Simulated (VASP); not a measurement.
Input of a VASP 6.6.1 run:

The input INCAR:

```
SYSTEM = Al2O3
ALGO = Normal
EDIFF = 1E-7
ENCUT = 520
ISIF = 2
ISMEAR = 0
LASPH = .True.
LCHARG = .False.
LREAL = .False.
LWAVE = .False.
NBANDS = 20
NELM = 100
PREC = Accurate
SIGMA = 0.05
```

The input KPOINTS:

```
k-points
0
Gamma
  9 9 9
  0 0 0
```

POSCAR

```
Al2O3
1.0
    1.6209107078      0.9358332335      5.7667137800
   -1.6209107078      0.9358332335      5.7667137800
    0.0000000000     -1.8716664670      5.7667137800
Al O
2 3
Direct
    0.8070612800      0.8070612800      0.8070612800
    0.3067396100      0.3067396100      0.3067396100
    0.9718274100      0.9718274100      0.9718274100
    0.4178758700      0.4178758700      0.4178758700
    0.1934948100      0.1934948100      0.1934948100
```

Potentials or basis: VASP PAW LDA potentials, release 64 (Al, O).

The run is started by

```bash
$ cat potpaw_LDA.64/Al/POTCAR potpaw_LDA.64/O/POTCAR > POTCAR
$ mpirun -np 1 vasp_std > vasp.out
```

Predict the pressure.

-29.0 GPa.

What does it give for the largest force?

0.423 eV/Å.

Estimate the band gap on the k mesh.

2.68 eV, direct.

Stress tensor (GPa, compression positive):
```
-35.69   0.00   0.00
  0.00 -35.69   0.00
  0.00   0.00 -15.71
```

Caveat: so large a pressure means that the cell lies far from this level's equilibrium, or that cutoff or potentials fall short; an odd mesh through Γ misses points on the zone boundary, where band edges often lie.

Run time: the LDA single point behind this (5 atoms in its input) took 4.1 min of wall time on one MPI rank of Intel Xeon Platinum 8488C (Sapphire Rapids). The host was shared with other jobs, which can slow a run.
